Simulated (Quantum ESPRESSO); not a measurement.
# NiPt: single point with PBEsol

NiPt:

```
CELL_PARAMETERS angstrom
1.35360 0.78150 4.22965
-1.35360 0.78150 4.22965
0.00000 -1.56300 4.22965
ATOMIC_POSITIONS crystal
Pt 0.48181 0.51241 0.50315
Ni 0.01395 0.99185 0.98912
```

The cell comes from a database or a generator and needn't be the stable form of this composition.

The cell isn't the ideal one: atoms moved at random, drawn with an rms of 0.05 Å.

```
Program             : Quantum ESPRESSO 7.5
Task                : single point
Functional          : PBEsol
Potentials or basis : GBRV 1.5 PBEsol
Cutoff              : 612 eV
Density cutoff      : 4898 eV
k mesh              : 11 × 11 × 11
Occupations         : fermi-dirac, width 0.05 eV
Spin                : collinear spin, ferromagnetic start
Starting moments    : [0.0, 1.0] μB
```

The pressure is -7.7 GPa. The largest force is 0.232 eV/Å and the band gap on the k mesh is none (metal or under the smearing width). The net moment is 1.05 μB per cell. The absolute moment is 1.16 μB per cell. The site moments are Pt +0.24; Ni +0.85 μB and the valence electrons inside the program's atomic spheres are Pt 13.41; Ni 16.78.

Forces in eV/Å, atoms in the order of the input:
```
Pt   0.190  0.083 -0.103
Ni  -0.190 -0.083  0.103
```

Stress tensor (GPa, compression positive):
```
-7.97  0.06 -0.25
 0.06 -8.04 -0.19
-0.25 -0.19 -6.97
```

Levels at points of the mesh, in eV from the Fermi level:
Spin up:
```csv
k point,band 15,band 16,band 17,band 18,band 19,band 20,band 21,band 22
"(0.00, 0.00, 0.00)",-1.44,-1.44,-0.38,-0.37,-0.07,6.23,15.26,18.45
```
Spin down:
| k point | band 14 | band 15 | band 16 | band 17 | band 18 | band 19 |
| --- | --- | --- | --- | --- | --- | --- |
| (0.00, 0.00, 0.00) | -1.73 | -0.72 | -0.71 | -0.07 | 0.30 | 0.31 |

Wall time 16 min on 2 MPI ranks on Arm Neoverse V1 (shared host), peak memory 0.72 GiB a rank.

The run has no spin-orbit coupling, so splittings on Pt are missing.
